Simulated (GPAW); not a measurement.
# C in GPAW: settings compared, part 2 of 2

GPAW 26.7.0. Earlier steps stand in the parts before.

## 4. Relaxation of cell and atoms, PBEsol+D3(BJ)

run.py

```python
from ase import Atoms
from ase.calculators.mixing import SumCalculator
from ase.filters import FrechetCellFilter
from ase.io import write
from ase.optimize import BFGS
from dftd3.ase import DFTD3
from gpaw import GPAW, PW, setup_paths

setup_paths.insert(0, '.')

atoms = Atoms(['C', 'C'],
              cell=[[2.4561701622, 0.0, 0.0],
                    [-1.2280850811, 2.1271057565, 0.0],
                    [0.0, 0.0, 8.52380336]],
              scaled_positions=[[0.6666666667, 0.3333333333, 0.0],
                                [0.3333333333, 0.6666666667, 0.0]],
              pbc=True)

calc = GPAW(mode=PW(800),
            xc='PBEsol',
            kpts={'size': (12, 12, 3), 'gamma': True},
            occupations={'name': 'fermi-dirac', 'width': 0.05},
            nbands=11,
            convergence={'density': 1e-05, 'forces': 0.0001},
            maxiter=150,
            txt='gpaw.txt')
atoms.calc = SumCalculator([calc, DFTD3(method='pbesol', damping='d3bj')])
opt = BFGS(FrechetCellFilter(atoms), trajectory='relax.traj', logfile='-')
done = opt.run(fmax=0.02, steps=60)
calc.write('gs.gpw')
write('result.traj', atoms)
print('Converged:', done)
print('Cell:', atoms.cell.cellpar().round(4))
print('Volume:', round(atoms.get_volume(), 4))
print(atoms.get_scaled_positions().round(5))
```

On the command line:

```sh
gpaw-setup -f PBEsol C
OMP_NUM_THREADS=1 python run.py
```

It took 1.8 min on 1 thread of Intel Xeon 6975P-C (Granite Rapids), shared host; peak memory 0.25 GiB.

It converged, with:

```
Free energy                            : -19.4873 eV
Relaxed volume                         : 9.18 Å³/atom
Relaxed cell                           : a = 2.458 Å, b = 2.458 Å, c = 3.509 Å, α = 90.00°, β = 90.00°, γ = 120.00°
Space group after relaxing (to 0.05 Å) : P6/mmm (No. 191)
Energy gained by relaxing              : 50.2 meV/atom
Ionic steps                            : 19
Band gap on the k mesh                 : none (metal or under the smearing width)
Dispersion energy per atom             : -0.105 eV
```

Step by step:
| step | energy change (eV) | largest force (eV/Å) | pressure (GPa) | volume (Å³) |
| --- | --- | --- | --- | --- |
| 1 | 0.0000 | 0.0000 | 0.25 | 44.53 |
| 2 | -0.0002 | 0.0000 | 0.08 | 44.57 |
| 3 | -0.0003 | 0.0000 | -0.15 | 44.59 |
| 4 | -0.0003 | 0.0000 | -0.19 | 44.58 |
| 5 | -0.0004 | 0.0000 | -0.46 | 44.40 |
| 6 | -0.0003 | 0.0000 | -0.79 | 43.94 |
| 7 | 0.0002 | 0.0000 | -1.49 | 42.34 |
| 8 | 0.0014 | 0.0000 | -2.79 | 38.54 |
| 9 | 0.0017 | 0.0000 | -4.07 | 35.04 |
| 10 | -0.0021 | 0.0000 | -5.12 | 31.78 |
| 11 | -0.0120 | 0.0000 | -5.86 | 28.77 |
| 12 | -0.0282 | 0.0000 | -6.39 | 26.01 |
| 13 | -0.0499 | 0.0000 | -6.74 | 23.50 |
| 14 | -0.0744 | 0.0000 | -6.91 | 21.23 |
| 15 | -0.0914 | 0.0000 | -6.79 | 19.18 |
| 16 | -0.0870 | 0.0000 | -4.84 | 17.75 |
| 17 | -0.0965 | 0.0000 | -4.52 | 18.50 |
| 18 | -0.0990 | 0.0000 | -2.95 | 18.50 |
| 19 | -0.1004 | 0.0000 | -0.08 | 18.36 |

Final structure:
```
C
1.0
     2.45801    0.00000    0.00000
    -1.22900    2.12870    0.00000
     0.00000    0.00000    3.50905
C
2
Cartesian
  1.2290 0.7096 0.0000
  0.0000 1.4191 0.0000
```

Levels at points of the mesh, in eV from the Fermi level:
| k point | band 2 | band 3 | band 4 | band 5 | band 6 | band 7 |
| --- | --- | --- | --- | --- | --- | --- |
| (0.00, 0.00, 0.00) | -6.66 | -2.79 | -2.79 | 3.91 | 8.54 | 8.54 |
| (0.50, 0.50, 0.00) | -13.14 | -6.22 | -1.58 | 2.63 | 7.51 | 11.06 |

Caveat: these data sets are soft for forces on short bonds; the real-space grid changes only in steps as the cell moves; the volume moved by over 15 % at a fixed basis, so the end points are rough.

## 5. Relaxation of cell and atoms, PBEsol+D3(BJ)+ATM

Changes to run.py since step 4:

```diff
@@ -26,3 +26,3 @@
             txt='gpaw.txt')
-atoms.calc = SumCalculator([calc, DFTD3(method='pbesol', damping='d3bj')])
+atoms.calc = SumCalculator([calc, DFTD3(damping='d3bj', params_tweaks=dict(method='pbesol', atm=True))])
 opt = BFGS(FrechetCellFilter(atoms), trajectory='relax.traj', logfile='-')
```

On the command line:

```sh
gpaw-setup -f PBEsol C
OMP_NUM_THREADS=1 python run.py
```

Run time: 1.9 min. Hardware: 1 thread of Intel Xeon 6975P-C (Granite Rapids), shared host; peak memory 0.22 GiB.

Results (log left out):

- Free energy: -19.4704 eV
- Relaxed volume: 9.24 Å³/atom
- Relaxed cell: a = 2.458 Å, b = 2.458 Å, c = 3.532 Å, α = 90.00°, β = 90.00°, γ = 120.00°
- Space group after relaxing (to 0.05 Å): P6/mmm (No. 191)
- Energy gained by relaxing: 42.0 meV/atom
- Ionic steps: 19
- Band gap on the k mesh: none (metal or under the smearing width)
- Dispersion energy per atom: -0.096 eV

The path:
| step | energy change (eV) | largest force (eV/Å) | pressure (GPa) | volume (Å³) |
| --- | --- | --- | --- | --- |
| 1 | 0.0000 | 0.0000 | 0.27 | 44.53 |
| 2 | -0.0002 | 0.0000 | 0.09 | 44.57 |
| 3 | -0.0003 | 0.0000 | -0.12 | 44.60 |
| 4 | -0.0003 | 0.0000 | -0.16 | 44.59 |
| 5 | -0.0003 | 0.0000 | -0.41 | 44.42 |
| 6 | -0.0002 | 0.0000 | -0.70 | 43.99 |
| 7 | 0.0005 | 0.0000 | -1.32 | 42.51 |
| 8 | 0.0023 | 0.0000 | -2.54 | 38.68 |
| 9 | 0.0034 | 0.0000 | -3.73 | 35.15 |
| 10 | 0.0008 | 0.0000 | -4.69 | 31.88 |
| 11 | -0.0074 | 0.0000 | -5.37 | 28.86 |
| 12 | -0.0212 | 0.0000 | -5.84 | 26.10 |
| 13 | -0.0403 | 0.0000 | -6.14 | 23.58 |
| 14 | -0.0620 | 0.0000 | -6.26 | 21.30 |
| 15 | -0.0769 | 0.0000 | -6.11 | 19.25 |
| 16 | -0.0723 | 0.0000 | -4.45 | 17.89 |
| 17 | -0.0805 | 0.0000 | -4.29 | 18.62 |
| 18 | -0.0825 | 0.0000 | -3.03 | 18.62 |
| 19 | -0.0840 | 0.0000 | -0.07 | 18.48 |

Final structure:
```yaml
crystal:
  lattice:
    - [2.45823, 0.00000, 0.00000]
    - [-1.22912, 2.12889, 0.00000]
    - [0.00000, 0.00000, 3.53184]
  atoms:
    - { symbol: C, position: [0.66667, 0.33333, 0.00000] }
    - { symbol: C, position: [0.33333, 0.66667, 0.00000] }
```

Levels at points of the mesh, in eV from the Fermi level:
| k point | band 1 | band 2 | band 3 | band 4 | band 5 | band 6 | band 7 |
| --- | --- | --- | --- | --- | --- | --- | --- |
| (0.00, 0.00, 0.00) | -19.45 | -6.70 | -2.80 | -2.80 | 3.86 | 8.53 | 8.53 |
| (0.50, 0.50, 0.00) | -14.11 | -13.15 | -6.23 | -1.62 | 2.59 | 7.50 | 11.02 |

Caveat: these data sets are soft for forces on short bonds; the real-space grid changes only in steps as the cell moves; the volume moved by over 15 % at a fixed basis, so the end points are rough.

## 6. Relaxation of cell and atoms, PBEsol+D4

Changes to run.py since step 5:

```diff
@@ -5,3 +5,3 @@
 from ase.optimize import BFGS
-from dftd3.ase import DFTD3
+from dftd4.ase import DFTD4
 from gpaw import GPAW, PW, setup_paths
@@ -26,3 +26,3 @@
             txt='gpaw.txt')
-atoms.calc = SumCalculator([calc, DFTD3(damping='d3bj', params_tweaks=dict(method='pbesol', atm=True))])
+atoms.calc = SumCalculator([calc, DFTD4(method='pbesol')])
 opt = BFGS(FrechetCellFilter(atoms), trajectory='relax.traj', logfile='-')
```

Potentials or basis: PAW data sets generated in the run's folder for this functional, pw.

On the command line:

```sh
gpaw-setup -f PBEsol C
OMP_NUM_THREADS=1 python run.py
```

gpaw.txt:

```text
__  _  _
 | _ |_)|_||  |
 |__||  | ||/\| - 26.7.0

Input parameters:
  mode=PW(ecut=800.0),
  convergence={'density': 1e-05, 'forces': 0.0001},
  kpts=MonkhorstPack(size=(12, 12, 3), gamma=True),
  maxiter=150,
  nbands=11,
  occupations=Occupations(name='fermi-dirac', width=0.05),
  xc=XC(name='PBEsol')

Diagonalizing LCAO Hamiltonian
Converting LCAO to pw mode

        C C

Atoms  # Å, Bohr magnetons
|   | symbol |         x |        y |        z |    initial magnetic moments |
|---|--------|-----------|----------|----------|-----------------------------|
| 0 |      C |  1.228085 | 0.709035 | 0.000000 | ( 0.0000,  0.0000,  0.0000) |
| 1 |      C | -0.000000 | 1.418071 | 0.000000 | ( 0.0000,  0.0000,  0.0000) |

Unit cell  # Å
| periodic |         x |        y |        z |  lengths |     angles |
|----------|-----------|----------|----------|----------|------------|
|      yes |  2.456170 | 0.000000 | 0.000000 | 2.456170 |  90.000000 |
|      yes | -1.228085 | 2.127106 | 0.000000 | 2.456170 |  90.000000 |
|      yes |  0.000000 | 0.000000 | 8.523803 | 8.523803 | 120.000000 |

Number of symmetries: 24
Symmetry operations  # r_c * U_cc + t_c -> r_c
|    | kind |            matrix            |
|----|------|------------------------------|
|  0 |  σ   |  1, 1, 0,  0,-1, 0,  0, 0, 1 |
|  1 |  C2  |  1, 1, 0,  0,-1, 0,  0, 0,-1 |
|  2 |  C6  |  1, 1, 0, -1, 0, 0,  0, 0, 1 |
|  3 |  S6  |  1, 1, 0, -1, 0, 0,  0, 0,-1 |
|  4 |  E   |  1, 0, 0,  0, 1, 0,  0, 0, 1 |
|  5 |  σ   |  1, 0, 0,  0, 1, 0,  0, 0,-1 |
|  6 |  σ   |  1, 0, 0, -1,-1, 0,  0, 0, 1 |
|  7 |  C2  |  1, 0, 0, -1,-1, 0,  0, 0,-1 |
|  8 |  σ   |  0, 1, 0,  1, 0, 0,  0, 0, 1 |
[... 189 lines left out ...]
        C C

Atoms  # Å, Bohr magnetons
|   | symbol |         x |        y |        z |    initial magnetic moments |
|---|--------|-----------|----------|----------|-----------------------------|
| 0 |      C |  1.228351 | 0.709189 | 0.000000 | ( 0.0000,  0.0000,  0.0000) |
| 1 |      C | -0.000000 | 1.418377 | 0.000000 | ( 0.0000,  0.0000,  0.0000) |

Unit cell  # Å
| periodic |         x |        y |         z |  lengths |     angles |
|----------|-----------|----------|-----------|----------|------------|
|      yes |  2.456701 | 0.000000 |  0.000000 | 2.456701 |  90.000000 |
|      yes | -1.228351 | 2.127566 | -0.000000 | 2.456702 |  90.000000 |
|      yes |  0.000000 | 0.000000 |  8.521548 | 8.521548 | 120.000000 |

Number of symmetries: 24
Symmetry operations  # r_c * U_cc + t_c -> r_c
|    | kind |            matrix            |
|----|------|------------------------------|
|  0 |  σ   |  1, 1, 0,  0,-1, 0,  0, 0, 1 |
|  1 |  C2  |  1, 1, 0,  0,-1, 0,  0, 0,-1 |
|  2 |  C6  |  1, 1, 0, -1, 0, 0,  0, 0, 1 |
|  3 |  S6  |  1, 1, 0, -1, 0, 0,  0, 0,-1 |
[... 1700 lines left out ...]

        C C
[... 201 lines left out ...]
Stress tensor  # eV/Ang^3
|         x |         y |         z |
|-----------|-----------|-----------|
|  0.043480 | -0.000000 | -0.000000 |
| -0.000000 |  0.043480 |  0.000000 |
| -0.000000 |  0.000000 |  0.002048 |

Forces  # eV/Ang
|        x |       y |       z |
|----------|---------|---------|
|  0.00000 | 0.00000 | 0.00000 |  # C    0
| -0.00000 | 0.00000 | 0.00000 |  # C    1

Interpolating wave functions to new cell

        C C
[... 201 lines left out ...]
Stress tensor  # eV/Ang^3
|         x |         y |         z |
|-----------|-----------|-----------|
|  0.051251 | -0.000000 | -0.000000 |
| -0.000000 |  0.051251 |  0.000000 |
| -0.000000 |  0.000000 |  0.002361 |

Forces  # eV/Ang
|       x |        y |        z |
|---------|----------|----------|
| 0.00000 |  0.00000 | -0.00000 |  # C    0
| 0.00000 | -0.00000 |  0.00000 |  # C    1

Interpolating wave functions to new cell

        C C
[... 634 lines left out ...]
Stress tensor  # eV/Ang^3
|         x |         y |         z |
|-----------|-----------|-----------|
|  0.065333 | -0.000000 | -0.000000 |
| -0.000000 |  0.065333 |  0.000000 |
| -0.000000 |  0.000000 |  0.002184 |

Forces  # eV/Ang
|       x |        y |       z |
|---------|----------|---------|
| 0.00000 |  0.00000 | 0.00000 |  # C    0
| 0.00000 | -0.00000 | 0.00000 |  # C    1

Interpolating wave functions to new cell

        C C
[... 200 lines left out ...]
Stress tensor  # eV/Ang^3
|         x |         y |         z |
|-----------|-----------|-----------|
|  0.070150 | -0.000000 | -0.000000 |
| -0.000000 |  0.070150 |  0.000000 |
| -0.000000 |  0.000000 | -0.008460 |

Forces  # eV/Ang
|        x |       y |        z |
|----------|---------|----------|
| -0.00000 | 0.00000 | -0.00000 |  # C    0
|  0.00000 | 0.00000 |  0.00000 |  # C    1

Interpolating wave functions to new cell

        C C
[... 151 lines left out ...]
SCF iterations
|iter     | |      energy | eigst |  dens |force |
|---------|-|-------------|-------|-------|------|
|iter:   1| |  -19.308775 | -0.56 |       |      |
|iter:   2| |  -19.302566 | -4.08 | -1.50 |      |
|iter:   3| |  -19.265990 | -2.62 | -1.54 |      |
|iter:   4| |  -19.265427 | -4.16 | -2.36 |      |
|iter:   5| |  -19.265433c| -5.28 | -3.00 |      |
|iter:   6| |  -19.265433c| -7.03 | -4.00 |      |
|iter:   7| |  -19.265433c| -7.94c| -4.40 |      |
|iter:   8| |  -19.265433c| -9.09c| -5.81c|      |
|iter:   9| |  -19.265433c|-10.08c| -6.38c|-15.68c|

Converged in 9 steps
Energy contributions relative to reference atoms: (reference = -2045.923931)

Energy contributions:
  Kinetic:          16.620713
  Coulomb:         -17.422890
  Zero:              0.043617
  External:          0.000000
  Xc:              -18.506352
  Entropy:          -0.001043
  Spinorbit:         0.000000
  ----------------------------
  Free energy:     -19.265955
  Extrapolated:    -19.265433
[... 460 lines left out ...]
Forces  # eV/Ang
|        x |        y |        z |
|----------|----------|----------|
|  0.00000 |  0.00000 | -0.00000 |  # C    0
| -0.00000 | -0.00000 |  0.00000 |  # C    1

# Writing to gs.gpw (mode='')
```

stdout:

```text
Step          Energy          fmax
BFGS:    0      -19.383568        0.037043
BFGS:    1      -19.383625        0.037060
BFGS:    2      -19.383685        0.037086
BFGS:    3      -19.383699        0.038496
BFGS:    4      -19.383686        0.092251
BFGS:    5      -19.383481        0.163427
[... 10 lines left out ...]
BFGS:   16      -19.469172        0.217073
BFGS:   17      -19.471357        0.004380
Converged: True
Cell: [  2.4549   2.4549   3.5138  90.      90.     120.    ]
Volume: 18.3384
[[0.66667 0.33333 0.     ]
 [0.33333 0.66667 0.     ]]
```

It took 2 min on 1 thread of Intel Xeon 6975P-C (Granite Rapids), shared host; peak memory 0.24 GiB.

What came out:

```
Free energy                            : -19.4719 eV
Relaxed volume                         : 9.17 Å³/atom
Relaxed cell                           : a = 2.455 Å, b = 2.455 Å, c = 3.514 Å, α = 90.00°, β = 90.00°, γ = 120.00°
Space group after relaxing (to 0.05 Å) : P6/mmm (No. 191)
Energy gained by relaxing              : 43.9 meV/atom
Ionic steps                            : 18
Band gap on the k mesh                 : none (metal or under the smearing width)
Dispersion energy per atom             : -0.098 eV
```

The path:
```csv
step,energy change (eV),largest force (eV/Å),pressure (GPa),volume (Å³)
1,0.0000,0.0000,0.06,44.53
2,-0.0001,0.0000,-0.02,44.54
3,-0.0001,0.0000,-0.20,44.54
4,-0.0001,0.0000,-0.27,44.51
5,-0.0001,0.0000,-0.54,44.28
6,0.0001,0.0000,-0.89,43.69
7,0.0009,0.0000,-1.63,41.81
8,0.0023,0.0000,-2.84,38.04
9,0.0031,0.0000,-4.10,34.57
10,0.0006,0.0000,-5.26,31.38
11,-0.0071,0.0000,-6.25,28.43
12,-0.0207,0.0000,-7.10,25.73
13,-0.0396,0.0000,-7.83,23.27
14,-0.0608,0.0000,-8.40,21.03
15,-0.0726,0.0000,-8.58,19.01
16,-0.0756,0.0000,-7.26,18.49
17,-0.0856,0.0000,-2.35,18.23
18,-0.0878,0.0000,0.06,18.34
```

Final structure:
```xyz
2
Lattice="2.4549 0.0000 0.0000 -1.2274 2.1260 0.0000 0.0000 0.0000 3.5138" Properties=species:S:1:pos:R:3 pbc="T T T"
C     1.2274    0.7087    0.0000
C     0.0000    1.4173    0.0000
```

Levels at points of the mesh, in eV from the Fermi level:
```csv
k point,band 2,band 3,band 4,band 5,band 6,band 7
"(0.00, 0.00, 0.00)",-6.69,-2.79,-2.79,3.88,8.56,8.56
"(0.50, 0.50, 0.00)",-13.17,-6.23,-1.60,2.63,7.55,11.06
```

Caveat: these data sets are soft for forces on short bonds; the real-space grid changes only in steps as the cell moves; the volume moved by over 15 % at a fixed basis, so the end points are rough.

## 7. Overview

```tsv
level	gap on the mesh (eV)	relaxed volume (Å³/atom)
PBEsol	none	9.98
PBEsol+D3	none	9.24
PBEsol+D3(BJ)	none	9.18
PBEsol+D3(BJ)+ATM	none	9.24
PBEsol+D4	none	9.17
```

Alike in all rows: task relaxation of cell and atoms; potentials or basis PAW data sets generated in the run's folder for this functional, pw; no spin polarisation; cell relaxed; k mesh 12 × 12 × 3; cutoff (eV) 800; smearing fermi-dirac 0.05 eV.

Caveats: these data sets are soft for forces on short bonds; the real-space grid changes only in steps as the cell moves; the volume moved by over 15 % at a fixed basis, so the end points are rough.

Absolute energies hang on the potentials; compare differences alone.
